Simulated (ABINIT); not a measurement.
# Te2Pd (Merenskyite) (P-3m1) in ABINIT: single point with PBE

Aim: the single point of Te2Pd (Merenskyite) with PBE.

All numbers are computed with ABINIT 10.8.3 (patched build); they aren't measurements. Logs are shortened: lines on timing, memory, paths and dates and some standing lists are left out, and cuts for length are marked. The log counts tension as positive stress, the text compression.

**1. The crystal as given**

Symmetry: P-3m1, No. 164, trigonal system. Conventional cell: a = 4.037 Å, b = 4.037 Å, c = 5.126 Å, α = 90.00°, β = 90.00°, γ = 120.00°. Around Te (site symmetry 3m) lie 3 Pd at 2.66 Å. Pd (site symmetry -3m) is surrounded by 6 Te at 2.66 Å.

**2. Single point, PBE**

Input file run.abi:

```
pp_dirpath "./"
pseudos "52_Te_16_2.3_2.3_pbe_n_v1.0.psp8, 46_Pd_18_1.9_2.2_pbe_n_v1.0.psp8"

acell 7.6278795021 7.6278795021 9.6871140601
rprim
     1.0000000000     0.0000000000     0.0000000000
    -0.5000000000     0.8660254038     0.0000000000
     0.0000000000     0.0000000000     1.0000000000
ntypat 2
znucl 52 46
natom 3
typat 1 1 2
xred
     0.6666666667     0.3333333333     0.7500000000
     0.3333333333     0.6666666667     0.2500000000
     0.0000000000     0.0000000000     0.0000000000

ecut 33.0

kptopt 1
ngkpt 6 6 4
nshiftk 1
shiftk 0.0 0.0 0.0

ixc 11

nband 30
occopt 3
tsmear 0.05 eV

nstep 100
tolvrs 1.0e-10

iomode 3
prtwf 0
prtden 0
prteig 0
prtebands 0
enunit 2
```

Potentials or basis: SPMS NC PBE v1.0.

On the command line:

```sh
$ abinit run.abi > log 2>&1
```

run.abo:

```text
.Version 10.8.3 of ABINIT
 Symmetries : space group P-3 m 1 (#164); Bravais hP (primitive hexag.)
================================================================================
 Values of the parameters that define the memory need of the present run
     intxc =       0    ionmov =       0      iscf =       7    lmnmax =       6
     lnmax =       6     mgfft =      54  mpssoang =       3    mqgrid =    3001
     natom =       3  nloc_mem =       1    nspden =       1   nspinor =       1
    nsppol =       1      nsym =      12    n1xccc =    2501    ntypat =       2
    occopt =       3   xclevel =       2
       mpw =        4446          nfft =       86400          nkpt =          24
================================================================================
================================================================================

--------------------------------------------------------------------------------
------------- Echo of variables that govern the present computation ------------
--------------------------------------------------------------------------------
 -outvars: echo values of preprocessed input variables --------
            acell      7.6278795021E+00  7.6278795021E+00  9.6871140601E+00 Bohr
              amu      1.27600000E+02  1.06420000E+02
             ecut      3.30000000E+01 Hartree
           enunit           2
              ixc          11
         kptrlatt        6    0    0      0    6    0      0    0    4
          kptrlen      3.87484562E+01
            natom           3
            nband          30
            ngfft          40      40      54
             nkpt          24
            nstep         100
             nsym          12
           ntypat           2
           occopt           3
           prtden           0
        prtebands           0
           prteig           0
            prtwf           0
            rprim      1.0000000000E+00  0.0000000000E+00  0.0000000000E+00
                      -5.0000000000E-01  8.6602540380E-01  0.0000000000E+00
                       0.0000000000E+00  0.0000000000E+00  1.0000000000E+00
          spgroup         164
           tolvrs      1.00000000E-10
           tsmear      1.83746611E-03 Hartree
            typat      1  1  2
           xangst      2.0182499986E+00  1.1652371800E+00  3.8446499974E+00
                      -5.4469403253E-16  2.3304743601E+00  1.2815499991E+00
                       0.0000000000E+00  0.0000000000E+00  0.0000000000E+00
            xcart      3.8139397511E+00  2.2019791420E+00  7.2653355451E+00
                      -1.0293225439E-15  4.4039582840E+00  2.4217785150E+00
                       0.0000000000E+00  0.0000000000E+00  0.0000000000E+00
             xred      6.6666666667E-01  3.3333333333E-01  7.5000000000E-01
                       3.3333333333E-01  6.6666666667E-01  2.5000000000E-01
                       0.0000000000E+00  0.0000000000E+00  0.0000000000E+00
            znucl       52.00000   46.00000

================================================================================

 chkinp: Checking input parameters for consistency.

================================================================================
== DATASET  1 ==================================================================

--- !DatasetInfo
iteration_state: {dtset: 1, }
dimensions: {natom: 3, nkpt: 24, mband: 30, nsppol: 1, nspinor: 1, nspden: 1, mpw: 4446, }
cutoff_energies: {ecut:  33.0, pawecutdg:  -1.0, }
electrons: {nelect:   5.00000000E+01, charge:   0.00000000E+00, occopt:   3.00000000E+00, tsmear:   1.83746611E-03, }
meta: {optdriver: 0, ionmov: 0, optcell: 0, iscf: 7, paral_kgb: 0, }
...

 Exchange-correlation functional for the present dataset will be:
  GGA: Perdew-Burke-Ernzerhof functional - ixc=11
  J.P.Perdew, K.Burke, M.Ernzerhof, PRL 77, 3865 (1996)

 Real(R)+Recip(G) space primitive vectors, cartesian coordinates (Bohr,Bohr^-1):
 R(1)=  7.6278795  0.0000000  0.0000000  G(1)=  0.1310980  0.0756895  0.0000000
 R(2)= -3.8139398  6.6059374  0.0000000  G(2)=  0.0000000  0.1513790  0.0000000
 R(3)=  0.0000000  0.0000000  9.6871141  G(3)=  0.0000000  0.0000000  0.1032299
 Unit cell volume ucvol=  4.8812685E+02 bohr^3
 Angles (23,13,12)=  9.00000000E+01  9.00000000E+01  1.20000000E+02 degrees

 getcut: wavevector=  0.0000  0.0000  0.0000  ngfft=  40  40  54
         ecut(hartree)=     33.000   => boxcut(ratio)=   2.02784

[... 47 lines left out ...]
iteration_state: {dtset: 1, }
comment   : Summary of ground state results
lattice_vectors:
- [  7.6278795,   0.0000000,   0.0000000, ]
- [ -3.8139398,   6.6059374,   0.0000000, ]
- [  0.0000000,   0.0000000,   9.6871141, ]
lattice_lengths: [   7.62788,    7.62788,    9.68711, ]
lattice_angles: [ 90.000,  90.000, 120.000, ] # degrees, (23, 13, 12)
lattice_volume:   4.8812685E+02
convergence: {deltae:  5.969E-12, res2:  3.013E-12, residm:  4.128E-05, diffor: null, }
etotal    :  -3.32445647E+02
entropy   :   0.00000000E+00
fermie    :   2.98101320E-01
cartesian_stress_tensor: # hartree/bohr^3
- [ -2.61082735E-04,   0.00000000E+00,   0.00000000E+00, ]
- [  0.00000000E+00,  -2.61082736E-04,   0.00000000E+00, ]
- [  0.00000000E+00,   0.00000000E+00,  -2.17207831E-04, ]
pressure_GPa:   7.2510E+00
xred      :
- [  6.6667E-01,   3.3333E-01,   7.5000E-01, Te]
- [  3.3333E-01,   6.6667E-01,   2.5000E-01, Te]
- [  0.0000E+00,   0.0000E+00,   0.0000E+00, Pd]
cartesian_forces: # hartree/bohr
- [  2.82400394E-28,  -4.89131831E-28,  -1.97903836E-02, ]
- [ -2.82400394E-28,   4.89131831E-28,   1.97903836E-02, ]
- [ -0.00000000E+00,  -0.00000000E+00,  -0.00000000E+00, ]
force_length_stats: {min:   0.00000000E+00, max:   1.97903836E-02, mean:   1.31935890E-02, }
...

 Integrated electronic density in atomic spheres:
 ------------------------------------------------
 Atom  Sphere_radius  Integrated_density
    1        2.00000         11.92414500
    2        2.00000         11.92414500
    3        2.00000         15.27317013
================================================================================

 ----iterations are completed or convergence reached----

 Mean square residual over all n,k,spin=   12.260E-08; max=  41.284E-06
 reduced coordinates (array xred) for    3 atoms
       0.666666666667      0.333333333333      0.750000000000
       0.333333333333      0.666666666667      0.250000000000
       0.000000000000      0.000000000000      0.000000000000
 rms dE/dt=  9.0374E-02; max dE/dt=  1.9171E-01; dE/dt below (all hartree)
    1      -0.000000000000      0.000000000000      0.191711702938
    2       0.000000000000     -0.000000000000     -0.191711702938
    3       0.000000000000      0.000000000000      0.000000000000

 cartesian coordinates (angstrom) at end:
    1      2.01824999864352     1.16523718002973     3.84464999740896
    2     -0.00000000000000     2.33047436005947     1.28154999913632
    3      0.00000000000000     0.00000000000000     0.00000000000000

 cartesian forces (hartree/bohr) at end:
    1      0.00000000000000    -0.00000000000000    -0.01979038357026
    2     -0.00000000000000     0.00000000000000     0.01979038357026
    3     -0.00000000000000    -0.00000000000000    -0.00000000000000
 frms,max,avg= 9.3292763E-03 1.9790384E-02   0.000E+00  0.000E+00  0.000E+00 h/b

 cartesian forces (eV/Angstrom) at end:
    1      0.00000000000000    -0.00000000000000    -1.01766244002228
    2     -0.00000000000000     0.00000000000000     1.01766244002228
    3     -0.00000000000000    -0.00000000000000    -0.00000000000000
 frms,max,avg= 4.7973067E-01 1.0176624E+00   0.000E+00  0.000E+00  0.000E+00 e/A
 length scales=  7.627879502100  7.627879502100  9.687114060100 bohr
              =  4.036499997287  4.036499997287  5.126199996545 angstroms
 Fermi (or HOMO) energy (hartree) =   0.29810   Average Vxc (hartree)=  -0.41351
 Eigenvalues (hartree) for nkpt=  24  k points:
 kpt#   1, nband= 30, wtk=  0.00694, kpt=  0.0000  0.0000  0.0000 (reduced coord)
  -2.83889   -1.58485   -1.58485   -1.58006   -1.08112   -1.08112   -1.08099   -1.08081
  -1.08019   -1.08019   -1.07986   -1.07986   -1.07977   -1.07977   -0.20974   -0.08424
   0.06500    0.09394    0.09394    0.16053    0.16053    0.20737    0.28715    0.28715
   0.32593    0.32593    0.35997    0.40496    0.48751    0.52773
      occupation numbers for kpt#   1
   2.00000    2.00000    2.00000    2.00000    2.00000    2.00000    2.00000    2.00000
   2.00000    2.00000    2.00000    2.00000    2.00000    2.00000    2.00000    2.00000
   2.00000    2.00000    2.00000    2.00000    2.00000    2.00000    1.99486    1.99486
   0.00000    0.00000    0.00000    0.00000    0.00000    0.00000
 prteigrs : prtvol=0 or 1, do not print more k-points.

 Fermi (or HOMO) energy (eV) =   8.11175   Average Vxc (eV)= -11.25212
 Eigenvalues (   eV  ) for nkpt=  24  k points:
 kpt#   1, nband= 30, wtk=  0.00694, kpt=  0.0000  0.0000  0.0000 (reduced coord)
 -77.25007  -43.12601  -43.12601  -42.99557  -29.41864  -29.41864  -29.41534  -29.41031
 -29.39351  -29.39351  -29.38460  -29.38460  -29.38193  -29.38193   -5.70742   -2.29222
   1.76865    2.55620    2.55620    4.36811    4.36811    5.64269    7.81367    7.81367
   8.86898    8.86898    9.79531   11.01962   13.26588   14.36023
 prteigrs : prtvol=0 or 1, do not print more k-points.

--- !EnergyTerms
iteration_state     : {dtset: 1, }
comment             : Components of total free energy in Hartree
kinetic             :  1.37909442579991E+02
hartree             :  8.20156289187997E+01
xc                  : -6.42027196165064E+01
Ewald energy        : -2.08257714877651E+02
psp_core            :  1.08011760070141E+01
local_psp           : -2.43704023323820E+02
non_local_psp       : -4.70068993139977E+01
internal            : -3.32445109626170E+02
'-kT*entropy'       : -5.36878570369155E-04
total_energy        : -3.32445646504741E+02
total_energy_eV     : -9.04630689283536E+03
band_energy         : -3.44241093947560E+01
...

 Cartesian components of stress tensor (hartree/bohr^3)
  sigma(1 1)= -2.61082735E-04  sigma(3 2)=  0.00000000E+00
  sigma(2 2)= -2.61082736E-04  sigma(3 1)=  0.00000000E+00
  sigma(3 3)= -2.17207831E-04  sigma(2 1)=  0.00000000E+00

-Cartesian components of stress tensor (GPa)         [Pressure=  7.2510E+00 GPa]
- sigma(1 1)= -7.68131926E+00  sigma(3 2)=  0.00000000E+00
- sigma(2 2)= -7.68131928E+00  sigma(3 1)=  0.00000000E+00
- sigma(3 3)= -6.39047502E+00  sigma(2 1)=  0.00000000E+00

== END DATASET(S) ==============================================================
================================================================================

 -outvars: echo values of variables after computation  --------
            acell      7.6278795021E+00  7.6278795021E+00  9.6871140601E+00 Bohr
           etotal     -3.3244564650E+02
            fcart      2.8240039423E-28 -4.8913183087E-28 -1.9790383570E-02
                      -2.8240039423E-28  4.8913183087E-28  1.9790383570E-02
                      -0.0000000000E+00 -0.0000000000E+00 -0.0000000000E+00
            rprim      1.0000000000E+00  0.0000000000E+00  0.0000000000E+00
                      -5.0000000000E-01  8.6602540380E-01  0.0000000000E+00
                       0.0000000000E+00  0.0000000000E+00  1.0000000000E+00
           strten     -2.6108273491E-04 -2.6108273570E-04 -2.1720783098E-04
                       0.0000000000E+00  0.0000000000E+00  0.0000000000E+00
           xangst      2.0182499986E+00  1.1652371800E+00  3.8446499974E+00
                      -5.4469403253E-16  2.3304743601E+00  1.2815499991E+00
                       0.0000000000E+00  0.0000000000E+00  0.0000000000E+00
             xred      6.6666666667E-01  3.3333333333E-01  7.5000000000E-01
                       3.3333333333E-01  6.6666666667E-01  2.5000000000E-01
                       0.0000000000E+00  0.0000000000E+00  0.0000000000E+00
 Calculation completed.
```

It took 2 min on 1 thread of Arm Neoverse V2, shared host; peak memory 0.09 GiB.

Results:

```
Free energy                                           : -9046.3069 eV
Pressure                                              : 7.3 GPa
Largest force                                         : 1.018 eV/Å
Band gap on the k mesh                                : none (metal or under the smearing width)
Valence electrons inside the program's atomic spheres : Te 11.92; Pd 15.27
```

Forces in eV/Å, atoms in the order of the input:
```
Te   0.000  0.000 -1.018
Te   0.000  0.000  1.018
Pd   0.000  0.000  0.000
```

Stress tensor (GPa, compression positive):
```
7.68 0.00 0.00
0.00 7.68 0.00
0.00 0.00 6.39
```

Caveat: the cell's inner coordinates are idealised or old, which leaves forces on the atoms.
